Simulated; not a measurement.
## Calculated with an electronic-structure code: Cu2WS4, settings compared

Input:

```yaml
crystal:
  lattice:
    - [0.0, 5.512999, 0.0]
    - [5.512999, 0.0, 0.0]
    - [2.756499, 2.756499, -5.097895]
  atoms:
    - { symbol: W, position: [0.0, 0.0, 0.0] }
    - { symbol: Cu, position: [0.0, 0.5, 0.0] }
    - { symbol: Cu, position: [0.5, 0.0, 0.0] }
    - { symbol: S, position: [0.357, 0.357, 0.7622] }
    - { symbol: S, position: [0.643, 0.1192, 0.2378] }
    - { symbol: S, position: [0.8808, 0.8808, 0.7622] }
    - { symbol: S, position: [0.1192, 0.643, 0.2378] }
  symmetry: { tolerance: 0.0003 }
kpoints:
  mp_grid: { grid: [4, 4, 4], shift: [0, 0, 0] }
magnetization:
  spin_polarized: false
scf:
  occupations: { method: fermi_dirac }
hamiltonian:
  pseudopotentials: { kind: paw }
  xc: r2scan
basis:
  ecutwfc: 500
output:
  forces: true
  stress: true
  eigenvalues: true
relax:
  max_steps: 40
  cell: {}
```

Run with:

```bash
dft run input.yaml --threads 1 --pin off --max-ram 2560MiB --backend cpu --events-out ev --progress --plain --runs-dir out
```

Origin of the cell: a database entry, scaled a little.

The smearing width isn't typed, so it takes its default of 0.1 eV.

Output of this run (shortened):

```
Pseudopotentials: kind: paw
Pseudopotential: W, paw, valence charge 14, recommended cutoff 500 eV (meta_gga), W.paw
Pseudopotential: Cu, paw, valence charge 19, recommended cutoff 500 eV (meta_gga), Cu.paw
Pseudopotential: S, paw, valence charge 6, recommended cutoff 500 eV (meta_gga), S.paw
Functional definition: r2SCAN
  exchange = r2scan_x(k0 = k0, k1 = k1, a1 = a1)
  correlation = r2scan_c
Crystal: 7 atoms, lattice volume = 154.941 Å³
Basis set: ecut = 500 eV, 3947 PW (Γ), exchange–correlation on 180×180×192 points (64 copies of the dense FFT grid, shifted against one another)
Bands: 46, of which v1, the nominal top of the filled ones, is band 38 counted from 1 (37 counted from 0)
Symmetry: 8 space group operations
[… 11 lines left out …]
Initial density: superposition of atomic densities (neutral atoms: chi_scale 0, normalization atom), corrected by the library's trained network
Functional: x = r2scan, c = r2scan; τ floored in thin density (d = 2e-4 eV/Å³)
SCF iter   1: F=—  HF=-27286.823936 eV  Δρ=2.25e-2  dr2=5.30e-1  dr2_τ=1.15e-1
SCF iter   2: F=—  HF=-27286.899604 eV  Δρ=2.26e-2  dr2=5.34e-1  dr2_τ=1.16e-2
SCF iter   3: F=—  HF=-27286.792159 eV  Δρ=3.28e-3  dr2=1.21e-2  dr2_τ=3.30e-4
SCF iter   4: F=—  HF=-27286.788429 eV  Δρ=1.80e-3  dr2=5.30e-3  dr2_τ=6.32e-4
SCF iter   5: F=—  HF=-27286.788265 eV  Δρ=1.03e-3  dr2=1.48e-3  dr2_τ=1.52e-5
SCF iter   6: F=—  HF=-27286.788287 eV  Δρ=6.42e-4  dr2=4.94e-4  dr2_τ=7.11e-6
SCF iter   7: F=—  HF=-27286.788277 eV  Δρ=2.84e-4  dr2=1.00e-4  dr2_τ=6.57e-7
SCF iter   8: F=—  HF=-27286.788272 eV  Δρ=3.33e-5  dr2=1.62e-6  dr2_τ=2.77e-8
SCF iter   9: F=—  HF=-27286.788296 eV  Δρ=5.10e-6  dr2=4.46e-8  dr2_τ=1.91e-9
SCF iter  10: F=-27286.788296 eV  HF=-27286.788296 eV  Δρ=6.36e-7  dr2=9.53e-10  dr2_τ=2.12e-11
relax step   1: F+E_penalty+E_count = -27286.788296 eV  Δ(F+E_penalty+E_count) = +0.000e0 eV  max|allowed force component| = 6.149e-1 eV/Å  Δτ_max = 0.0000 Å  P = +1.141 GPa  Ω = 154.941 Å³ […]
relax step   2: F+E_penalty+E_count = -27286.870499 eV  Δ(F+E_penalty+E_count) = -8.220e-2 eV  max|allowed force component| = 1.299e-1 eV/Å  Δτ_max = 0.0744 Å  P = +0.117 GPa  Ω = 149.735 Å³ […]
relax step   3: F+E_penalty+E_count = -27286.882394 eV  Δ(F+E_penalty+E_count) = -1.190e-2 eV  max|allowed force component| = 1.739e-2 eV/Å  Δτ_max = 0.0311 Å  P = +0.110 GPa  Ω = 153.346 Å³ […]
relax step   4: F+E_penalty+E_count = -27286.883960 eV  Δ(F+E_penalty+E_count) = -1.566e-3 eV  max|allowed force component| = 6.494e-3 eV/Å  Δτ_max = 0.0126 Å  P = +0.047 GPa  Ω = 155.159 Å³ […]
relax step   5: F+E_penalty+E_count = -27286.883966 eV  Δ(F+E_penalty+E_count) = -5.996e-6 eV  max|allowed force component| = 3.194e-3 eV/Å  Δτ_max = 0.0031 Å  P = -0.012 GPa  Ω = 155.606 Å³ […]
relax step   6: F+E_penalty+E_count = -27286.884375 eV  Δ(F+E_penalty+E_count) = -4.087e-4 eV  max|allowed force component| = 3.207e-3 eV/Å  Δτ_max = 0.0000 Å  P = -0.012 GPa  Ω = 155.606 Å³  stress off target by 2.13e-2 GPa […]
SCF 6 converged in 7 iterations: F = -27286.884375 eV  dr2 = 1.64e-11
basis re-selected at this cell: Δ(F+E_penalty+E_count) = -4.087e-4 eV, ΔP = +0.000 GPa vs the last step (what re-selecting the basis moved, of the pressure what is left beyond the Pulay corre […]
SCF converged after 7 iterations
Free energy (F): -27286.884375 eV
Harris-Foulkes:  -27286.884375 eV  (|F-HF|=2.55e-11)
Internal energy: -27286.884257 eV  (E = F + TS)
E sigma→0 (E₀):  -27286.884316 eV
Entropy (-TS):   -0.000118 eV (-0.017 meV/atom)
Fermi energy:    6.973378 eV
--- Per-component energies (eV) ---
  E_band       = -1487.388773
  E_kinetic    = 1472.182801
  E_local      = -15697.162711  (includes V_loc(G=0)·N_el)
  E_nonlocal   = 913.247448
  E_hartree    = 6901.075248
  E_xc         = -779.718193
  E_vxc        = -882.154342  (∫ρ·V_xc dr)
  E_paw        = -14392.502091  (= ΣΔE_a)
  E_vpaw       = -1144.963805  (= ΣTr[D̂ρ^β])
  E_aug_tail   = 0.000250  (compensation charges beyond the density's cutoff)
  E_vtau       = 49.311206  (kinetic-family band-sum trace: ∫τ·v_τ [+ j·A + Jᵃ·Aᵃ] dr)
  E_ewald      = -5702.377777
  E_core_change = -1.629232  (= ΣΔE_core)
  E_smearing   = -0.000118  (= −TS)
  Σ components = -27286.884375   (vs F -27286.884375, Δ=0.00e0)
--- Forces (eV/Å), atoms counted from 1 ---
  atom   1  W     -0.000000     0.000000    -0.000000
  atom   2  Cu     0.000000     0.000000     0.000000
  atom   3  Cu     0.000000     0.000000     0.000000
  atom   4  S     -0.003207    -0.003207    -0.002954
  atom   5  S     -0.003207     0.003207     0.002954
  atom   6  S      0.003207     0.003207    -0.002954
  atom   7  S      0.003207    -0.003207     0.002954
  max |Σ_I F_I| component: 5.38e-17 eV/Å
--- Stress (GPa, compression-positive) ---
       -0.021300       0.000000       0.000000
        0.000000      -0.021300       0.000000
        0.000000       0.000000       0.006027
  P = ⅓ Tr σ = -0.0122 GPa (-0.122 kbar)
--- Relaxed structure (5 steps of the walk, 5 accepted, 1 SCFs on fresh bases) ---
  F+E_penalty+E_count = -27286.884375 eV   max|allowed force component| = 3.207e-3 eV/Å   (the final SCF, on the basis selected at the relaxed cell)
  cell:  # Å, volume = 155.6062 Å³
    - [-6.507e-15, 5.420517, -2.658e-7]
    - [5.420517, -6.507e-15, -2.658e-7]
    - [2.710258, 2.710258, -5.295970]
  atoms:
    - { symbol: W, position: [-1.444e-19, 0.0, 2.187e-19] }
    - { symbol: Cu, position: [-1.444e-19, 0.5, 2.187e-19] }
    - { symbol: Cu, position: [0.5, 0.0, 2.187e-19] }
    - { symbol: S, position: [0.359520, 0.359520, 0.756641] }
    - { symbol: S, position: [0.640480, 0.116162, 0.243359] }
    - { symbol: S, position: [0.883838, 0.883838, 0.756641] }
    - { symbol: S, position: [0.116162, 0.640480, 0.243359] }
```

The same input was run again with these changes:

1. `magnetization` { spin_polarized: false } → { spin_polarized: true } (starts: small); typed moments: W1 0.2, Cu2 0.2, Cu3 0.2, S4 0.2, S5 0.2, S6 0.2, S7 0.2
2. `hamiltonian.hubbard` default → { sites: [{ species: Cu, l: d, u_eff: 8.0 }], double_counting: fll }
3. `scf.algorithm` default → density_mixing; `scf.eigensolver.kind` default → davidson; `basis.precision` default → f64
4. `accuracy` default → medium; `basis.xc_grid` default → 3; `scf.occupations.method` fermi_dirac → gaussian; `scf.occupations.width` default → 0.2

```csv
run,end,SCF iterations,volume (Å³/atom),max force component (eV/Å),moment (μB),ΔE(σ→0) (meV/atom)
base,converged,49,22.23,0.003,–,0
1,converged,77,22.23,0.003,0.00,0.00
2,converged,40,22.98,0.002,–,–
3,converged,51,22.23,0.003,–,0.00
4,converged,49,22.23,0.003,–,0.00
```

Energies are compared only where functional, datasets, charge and starting cell are the same.

Caveats of the base run: no spin-orbit coupling, though heavy elements are present; the relaxation held the start's symmetry, so the end may be a saddle point.

Run 1: a starting moment was lost.
Run 4: wide smearing.

The base run took 64 s on 1 thread of Intel(R) Xeon(R) 6975P-C (Granite Rapids), with other jobs on the host, peak memory 0.87 GiB, from the program's own first density.
